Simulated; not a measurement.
# YB$_{2}$: strain energy, fitted

YB$_{2}$, P6/mmm, a = 3.273 Å, c = 3.826 Å. The structure is a COD entry; whether it is the stable form wasn't checked. The program: PBEsol, PAW, 420 eV, Γ-centred 15×15×12 mesh on 3 atoms, Gaussian smearing 0.10 eV; no spin polarisation. Series: biaxial strain in the a-b plane, c and atoms relaxed; x is the strain in per cent. y is the free energy over the unstrained cell, V0 = 11.828 Å³/atom.

| x (%) | y (meV/atom) |
| --- | --- |
| -6.0 | ? |
| -4.0 | 47.96 |
| -2.0 | 11.58 |
| 0.0 | 0.00 |
| 2.0 | 11.06 |
| 4.0 | 43.17 |
| 6.0 | 94.35 |

Task: Fit y = c2 x² + c3 x³ to the other rows, turn c2 into a modulus, and predict the missing energy.

Result: Least squares on the rows shown. y = 2.8463 x² − 0.037539 x³. In eV per unit strain² c2 is 28.46; M is the biaxial modulus (E = M V0 ε²): 28.46 × 160.2 / (11.828) = 386 GPa. At x = -6.0 the fit asked for gives 110.58 meV/atom. The run gave 111.28 meV/atom, so the fit is 0.70 meV/atom too low, 0.63 % of the span of the series, against an rms of 0.05 meV/atom on the fitted rows. The row lies outside the fitted range. With a term in x⁴ added, a fit to the same known rows predicts 110.59 meV/atom, no real gain.

Wall time of the runs with 3 atoms in the input, where recorded: PBEsol single point, 6.5 s; PBEsol cell relaxation (6 runs), 23 to 31 s each. They ran on one thread (processor not recorded). This isn't a like-for-like benchmark. The program was a development build.
